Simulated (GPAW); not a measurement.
Crystal: W.

```
CELL_PARAMETERS angstrom
-1.58234 1.58234 1.58234
1.58234 -1.58234 1.58234
1.58234 1.58234 -1.58234
ATOMIC_POSITIONS crystal
W 0.00000 0.00000 0.00000
```

| Quantity | Value |
| --- | --- |
| Program | GPAW 26.7.0 |
| Task | relaxation of cell and atoms |
| Functional | PBE |
| Potentials or basis | GPAW PAW data sets (gpaw-data 1.2.1) |
| Cutoff | 600 eV |
| Basis | pw |
| k mesh | 12 × 12 × 12 |
| Occupations | fermi-dirac, width 0.05 eV |
| Spin | no spin polarisation |

At the start: pressure 5.6 GPa; volume 15.85 Å³/atom.

Task: Where does the relaxation end?

Result: Over 3 steps the energy falls by 5.1 meV/atom and the volume is 16.13 Å³/atom (+1.8 %); space group Im-3m (No. 229, to 0.05 Å).

Step by step:
```csv
step,energy change (eV),largest force (eV/Å),pressure (GPa),volume (Å³)
1,0.0000,0.0000,5.57,15.85
2,-0.0047,0.0000,-1.74,16.23
3,-0.0051,0.0000,-0.03,16.13
```

Final structure:
```
W
1.0
    -1.59182    1.59182    1.59182
     1.59182   -1.59182    1.59182
     1.59182    1.59182   -1.59182
W
1
Direct
  0.00000 0.00000 0.00000
```

Caveat: the real-space grid changes only in steps as the cell moves.

Timing: the PBE cell relaxation behind this took 20 s on one thread of Arm Neoverse V2. The host was shared, so the time is rough.
